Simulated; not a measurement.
## WN2: zone-centre modes

Theory: DFT PBEsol, scalar-relativistic, plane waves, PAW. The runs took a 420 eV cutoff, a Γ-centred 12×12×8 mesh and Gaussian smearing (0.05 eV). Spin–orbit coupling is left out, which can shift energies with elements as heavy as these. No spin polarisation.

The starting cell (relaxed at this level; it needn't be the usual structure):

```
W N
1.0
     2.89594    0.00000    0.00000
    -1.44797    2.50796    0.00000
     0.00000    0.00000    3.88912
W N
1 2
Direct
  0.66667 0.33333 0.50000
  0.00000 0.00000 0.81876
  0.00000 0.00000 0.18124
```

Harmonic modes by finite displacements of 0.02 Å, without the LO–TO term.

Task: At this geometry, is the structure stable against these modes?

Result: Yes: no mode is imaginary beyond 10 cm⁻¹, and only the three translations lie near zero.

Task: List the wavenumbers in cm⁻¹.

Result: 0, 0, 0, 563, 563, 636, 636, 748, 1091.

Cost: 1 run of about 1 core-minutes, on Arm Neoverse V1 (shared hosts).